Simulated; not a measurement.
**Hf₃N₄ — quadrupolar parameters**

The cell is a Materials Project structure (computed, not necessarily an observed phase), taken as it stands.

```yaml
crystal:
  lattice:
    - [0.00000, 4.50849, 4.50849]
    - [4.50849, 0.00000, 4.50849]
    - [4.50849, 4.50849, 0.00000]
  atoms:
    - { symbol: Hf, position: [0.12500, 0.12500, 0.62500] }
    - { symbol: Hf, position: [0.12500, 0.12500, 0.12500] }
    - { symbol: Hf, position: [0.75000, 0.75000, 0.75000] }
    - { symbol: Hf, position: [0.12500, 0.62500, 0.12500] }
    - { symbol: Hf, position: [0.50000, 0.50000, 0.50000] }
    - { symbol: Hf, position: [0.62500, 0.12500, 0.12500] }
    - { symbol: N, position: [0.36721, 0.36721, 0.89836] }
    - { symbol: N, position: [0.36721, 0.89836, 0.36721] }
    - { symbol: N, position: [0.89836, 0.36721, 0.36721] }
    - { symbol: N, position: [0.36721, 0.36721, 0.36721] }
    - { symbol: N, position: [0.88279, 0.88279, 0.88279] }
    - { symbol: N, position: [0.35164, 0.88279, 0.88279] }
    - { symbol: N, position: [0.88279, 0.88279, 0.35164] }
    - { symbol: N, position: [0.88279, 0.35164, 0.88279] }
```

Atoms are numbered from 1 in the order listed; like atoms form one site, named after its first atom.

Computed with an electronic-structure code: DFT, PBE, plane waves and PAW, scalar-relativistic, 420 eV cutoff, Γ-centred 6×6×6 k-points, Fermi–Dirac smearing 0.02 eV.

Conventions: |V_zz| ≥ |V_yy| ≥ |V_xx|, η = (V_xx − V_yy)/V_zz, C_Q = eQV_zz/h. Directions are in the Cartesian axes of the cell vectors above, for the atom listed; none is given where the gradient is under 0.02 or η is above 0.95.

(1) Which values are expected at the nuclei?

Answers

(1) 

```csv
site,first atom,first shell,V_zz (10²¹ V/m²),η,"direction of V_zz (x, y, z)"
Hf1,1,6 N at 2.19 Å,-7.31,0.00,-0.58 -0.58 0.58
Hf3,3,4 N at 2.07 Å,0.00,–,–
N,7,4 Hf at 2.07–2.19 Å,-0.11,0.00,0.58 0.58 -0.58
```

An axis of threefold or higher order runs through Hf1 and N, so V_zz lies along it and η is zero. Hf3 sits on a cubic site, where every gradient vanishes.

At this cell the PBE pressure is 5 GPa, so with PBE the cell would grow if it were relaxed. The entry's cell may itself be off. Without spin–orbit coupling the gradients at and beside Hf can be off by some per cent, at some sites by more. With a gap of 0.9 eV on this mesh, small gradients can still move by 0.1 × 10²¹ V/m² or more as the k-mesh gets denser.

Run time: a run of the calculation behind this (14 atoms in its input) took 23 s (wall time) on one thread of Intel Xeon 6975P-C (Granite Rapids), with a peak memory of 0.7 GiB. The command was `dft run input.yaml --threads 1 --pin off --max-ram 2560MiB --backend cpu --events-out ev --progress --plain --runs-dir out`. The host was shared with other jobs. The program was a development build.
